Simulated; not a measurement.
# TiAgSe2 under changes of volume

One of the cells (21.761 Å³/atom); the others are scaled copies at fixed shape and fractional positions:

```xyz
4
Lattice="1.8459 1.0657 7.3748 -1.8459 1.0657 7.3748 0.0000 -2.1314 7.3748" Properties=species:S:1:pos:R:3 pbc="T T T"
Ag    0.0000    0.0000    3.3433
Se    0.0000    0.0000   16.3018
Se    0.0000    0.0000    5.8938
Ti    0.0000    0.0000    0.0080
```

The cell comes from a database or a generator and needn't be the stable form of this composition.

| Property | Result |
| --- | --- |
| Program | unnamed code |
| Functional | PBE |
| Potentials or basis | built-in PAW |
| Cutoff | 420 eV (not typed: the program's choice for these potentials) |
| k mesh | 8 × 8 × 8 |
| Occupations | fermi-dirac, width 0.05 eV |
| Spin | no spin polarisation |

```csv
volume (Å³/atom),energy over the lowest point (meV/atom),pressure (GPa),largest force (eV/Å)
20.455,?,?,?
20.890,3.55,2.2,0.204
21.326,0.00,0.5,0.094
21.761,0.71,-0.9,0.068
22.196,5.24,-2.3,0.121
22.631,13.16,-3.5,0.199
23.066,24.12,-4.5,0.286
```

**Question.** What does the run at 20.455 Å³/atom give?

**Answer.** Energy over the lowest point 11.87 meV/atom; pressure 4.0 GPa; largest force 0.320 eV/Å.

Worked out: A Birch-Murnaghan fit of order 3 (a polynomial in V^(-2/3)) to the other rows has its minimum at 21.46 Å³/atom with B0 = V·E''(V) = 75 GPa and B' = 4.6 at fixed shape and positions, which overstates the stiffness. It gives 11.87 meV/atom at 20.455 Å³/atom, against the run's 11.87, and -dE/dV = 4.0 GPa, against 4.0.

Energies are extrapolated to zero smearing.

Time and hardware: 7 timed runs behind this (PBE single point; inputs of 4 atoms) took 9.2 to 15 s of wall time each (median 13 s), on 2 threads of Arm Neoverse V1. Launch command: `dft run input.yaml --threads 2 --pin off --max-ram 5120MiB --backend cpu --events-out ev --progress --plain --runs-dir out`. The hosts were shared, so the times are rough. The program was a development build.
